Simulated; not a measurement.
A (100) slab of NbRh (Pmma (No. 51)), 5 planes, outer planes NbRh (top) and NbRh (bottom), with 10 atoms (Nb5Rh5) in a surface cell of A = 13.928 Å², as cut from the bulk:

```yaml
crystal:
  lattice:
    - [2.83318, 0.00000, 0.00000]
    - [0.00000, 4.91586, 0.00000]
    - [0.00000, 0.00000, 24.16398]
  atoms:
    - { symbol: Nb, position: [0.00000, 0.80351, 0.31038] }
    - { symbol: Rh, position: [0.50000, 0.31192, 0.31038] }
    - { symbol: Nb, position: [0.00000, 0.19649, 0.40519] }
    - { symbol: Rh, position: [0.50000, 0.68808, 0.40519] }
    - { symbol: Nb, position: [0.00000, 0.80351, 0.50000] }
    - { symbol: Rh, position: [0.50000, 0.31192, 0.50000] }
    - { symbol: Nb, position: [0.00000, 0.19649, 0.59481] }
    - { symbol: Rh, position: [0.50000, 0.68808, 0.59481] }
    - { symbol: Nb, position: [0.00000, 0.80351, 0.68962] }
    - { symbol: Rh, position: [0.50000, 0.31192, 0.68962] }
```

The calculation used DFT PBE, scalar-relativistic, plane waves, PAW. Cutoff 420 eV; k points 12×7×1 on the computed 10-atom cell (Γ-centred); Gaussian smearing, width 0.10 eV; no spin polarisation. The cell repeats along c with a dipole correction in the vacuum.

Against the same 10 atoms in the bulk, the slab as cut lies 3.805 eV higher and the relaxed slab 3.702 eV higher.

Question: Work out the surface energy before and after relaxation.

Answer: The slab has two faces, so γ = (E_slab − N·E_bulk)/(2A), the mean of both. As cut: 3.805/(2 × 13.928) = 0.1366 eV/Å², and 1 eV/Å² = 16.02 J/m², so γ = 2.19 J/m². Relaxed: 3.702/(2 × 13.928) = 0.1329 eV/Å² = 2.13 J/m². Relaxation recovers 3 % of the cost of cutting.

Question: What is the ideal work of this cut, per area?

Answer: Griffith's ideal work is 2γ: 4.38 J/m² if the new faces stay rigid, 4.26 J/m² if they relax. One thickness was run, 5 planes, so γ can still shift with it.

Wall time of the runs, where recorded: PBE single point (2 runs, 4 to 10 atoms), 8.9 to 53 s each; PBE cell relaxation (4 atoms), 75 s; PBE relaxation (10 atoms), 5.1 min. They ran on one thread (processor not recorded). This isn't a like-for-like benchmark. The program was a development build.
